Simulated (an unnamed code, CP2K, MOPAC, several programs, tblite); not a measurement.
## What each method gives for Cs2HgF4 (I4/mmm)

Cs2HgF4 (I4/mmm) from a database of computed structures, relaxed with r2SCAN in the unnamed code, was computed with several methods. It is tetragonal, I4/mmm (No. 139); conventional cell a = 4.644 Å, c = 14.509 Å, 22.35 Å³ an atom. Around Cs lie 9 F at 2.93–3.29 Å; around Hg lie 6 F at 2.24–2.32 Å; around F lie 1 Hg at 2.24 Å and 5 Cs at 2.93–3.29 Å; around F lie 2 Hg at 2.32 Å and 4 Cs at 3.12 Å. Calculated for a static, non-magnetic cell.

```xyz
7
Lattice="-2.3218 2.3218 7.2545 2.3218 -2.3218 7.2545 2.3218 2.3218 -7.2545" Properties=species:S:1:pos:R:3 pbc="T T T"
Cs    0.0000    0.0000    5.1763
Cs    0.0000    0.0000    9.3326
Hg    0.0000    0.0000    0.0000
F     0.0000    0.0000    2.2425
F     0.0000    0.0000   12.2665
F     2.3218    0.0000    0.0000
F     0.0000    2.3218    0.0000
```

Gaps and times are for a single point on this cell; volume and bulk modulus come from each method's own relaxation or energy curve at fixed shape, which is too stiff where a cell has free coordinates or axes. Times are rough, from shared hosts (Arm Neoverse V2), and each method has its own mesh and cell size. A double dagger marks a value from a curve with shape and coordinates held. GFN1-xTB (tblite): levels, charges or heat of formation failed a check of plausibility, so no values are given. PM6 (MOPAC), PM7 (MOPAC), GFN1-xTB (tblite) treat a cluster of cells at its zone centre, which samples few k points: where these miss a band edge, the gap comes out too large for that reason alone. Gaps from k meshes are read at a limited set of points (mesh, symmetry points, PBE's band edges), so each method's own least gap may be somewhat smaller. xTB and the PM methods were fitted mostly to molecules, and can miss a solid's gap by electronvolts. Minimal bases can be far off for gaps. d marks a direct gap, i an indirect one (no mark: not told apart), a dash a value that wasn't computed or didn't pass its checks.

| method | kind | gap (eV) | own volume (Å³/atom) | bulk modulus (GPa) | atoms computed | processor time |
| --- | --- | --- | --- | --- | --- | --- |
| PM6 (MOPAC) | semi-empirical | 8.52 | – | – | 56 | – |
| GFN1-xTB (tblite) | tight binding | – | – | – | 56 | – |
| PM7 (MOPAC) | semi-empirical | 2.64 | – | – | 56 | – |
| light PBE (260 eV, its own mesh) | light plane-wave | 2.17 i | – | – | 7 | 3.7 s |
| PBE | semilocal | 2.06 i | 23.69 | 36‡ | 7 | 27 s |
| r2SCAN | semilocal | 2.59 i | 22.35 | 45‡ | 7 | 56 s |
| PBE/SZV (CP2K) | small basis | 1.33 i | – | – | 7 | – |
| PBE/DZVP (CP2K) | small basis | 2.01 i | 23.77‡ | 36‡ | 7 | – |

Against r2SCAN (2.59 eV) the nearest gap at the points sampled is that of PM7 (MOPAC) (+0.05 eV) and the farthest that of PM6 (MOPAC) (+5.93 eV). r2SCAN is only a yardstick of convenience: semilocal gaps usually lie below measured ones, which GLLB-SC and hybrids aim to mend.

Volumes against r2SCAN's: PBE +6.0 %.

Runs without a result: GFN2-xTB (tblite) (single point), GLLB-SC (GPAW) (single point, out of time).

No spin-orbit coupling is included; it can move band edges with weight on the heavy atoms by tenths of an eV.
